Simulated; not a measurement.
**LaB2C2 (P4/mbm): other levels of theory at one geometry**

The task here is to estimate one member of a computed series from the others.

Method: DFT at several levels, plane waves, PAW.

**The starting structure**

Symmetry: P4/mbm, No. 127, tetragonal system. Conventional cell: a = 5.399 Å, b = 5.399 Å, c = 3.992 Å, α = 90.00°, β = 90.00°, γ = 90.00°. La (site symmetry 4/m) has 8 C at 2.84 Å and 8 B at 2.89 Å as nearest neighbours. B (site symmetry m2m) has 3 C at 1.54 to 1.62 Å as nearest neighbours. C (site symmetry m2m) is surrounded by 3 B at 1.54 to 1.62 Å.

Structure file:

```
CELL_PARAMETERS angstrom
5.39885 0.00000 0.00000
0.00000 5.39885 0.00000
0.00000 0.00000 3.99197
ATOMIC_POSITIONS crystal
La 0.00000 0.00000 0.00000
La 0.50000 0.50000 0.00000
B 0.36204 0.86204 0.50000
B 0.13796 0.36204 0.50000
B 0.63796 0.13796 0.50000
B 0.86204 0.63796 0.50000
C 0.16091 0.66091 0.50000
C 0.33909 0.16091 0.50000
C 0.83909 0.33909 0.50000
C 0.66091 0.83909 0.50000
```

An earlier run at PBE left this cell at 11.636 Å³/atom and 0.00 GPa (6×6×6 mesh), a metal on this mesh.

Levels to run: PBE+SOC; r²SCAN; PBEsol; LDA. Hardware: 4 threads of Arm Neoverse N1, shared host.

Set-up of the first run:

input.yaml reads:

```yaml
crystal:
  lattice:
    - [5.3988468688, 0.0, 0.0]
    - [0.0, 5.3988468688, 0.0]
    - [0.0, 0.0, 3.9919683447]
  atoms:
    - { symbol: La, position: [0.0, 0.0, 0.0] }
    - { symbol: La, position: [0.5, 0.5, 0.0] }
    - { symbol: B, position: [0.3620411354, 0.8620411354, 0.5] }
    - { symbol: B, position: [0.1379588646, 0.3620411354, 0.5] }
    - { symbol: B, position: [0.6379588646, 0.1379588646, 0.5] }
    - { symbol: B, position: [0.8620411354, 0.6379588646, 0.5] }
    - { symbol: C, position: [0.1609139522, 0.6609139522, 0.5] }
    - { symbol: C, position: [0.3390860478, 0.1609139522, 0.5] }
    - { symbol: C, position: [0.8390860478, 0.3390860478, 0.5] }
    - { symbol: C, position: [0.6609139522, 0.8390860478, 0.5] }
basis:
  ecutwfc: 420
  ecutrho_ratio: 4
kpoints:
  mp_grid: { grid: [6, 6, 6] }
hamiltonian:
  xc: pbe
scf:
  occupations: { method: gaussian, width: 0.05 }
output:
  forces: true
  stress: true
  eigenvalues: true
  populations: true
  hubbard: { sites: [{ species: La, l: f }] }
  dos: { projected: true, de: 0.02 }
  write_density: true
  write_potential: true
  elf: true
  volumetric_format: npy
magnetization:
  noncollinear: true
  spin_orbit: true
```

Run with:

```sh
$ dft run input.yaml --threads 4 --pin off --max-ram 8192MiB --backend cpu --events-out ev --progress --plain --runs-dir out
```

Among the steps run: PBE+SOC; r²SCAN; PBEsol; LDA.

One of the session's tables, all rows but one given; the rest of the session is left out.

| level | pressure (GPa) |
| --- | --- |
| PBE | 0.0 |
| LDA | ? |
| PBEsol | -3.7 |
| PBE+SOC | 0.0 |
| r²SCAN | -0.5 |

**Question.** Estimate the row for LDA.

**Answer.** pressure (GPa): -7.4. In the column «pressure (GPa)» it is the lowest.

The pressure runs from -7.4 GPa (LDA) to 0.0 GPa (PBE); a negative pressure means that level wants a smaller cell, a positive one a larger cell. Total energies of different levels have different zeros and can't be compared.

Wall time of the runs with 10 atoms in the input: LDA single point, 7.6 s; PBEsol single point, 7.7 s; r2SCAN single point, 17 s; PBE single point, 25 s; PBE single point with spin-orbit coupling, 63 s. They ran on 4 threads of Arm Neoverse N1. The times give a sense of scale, and aren't a controlled comparison. The machines were shared, so the times are rough. The program was a development build.
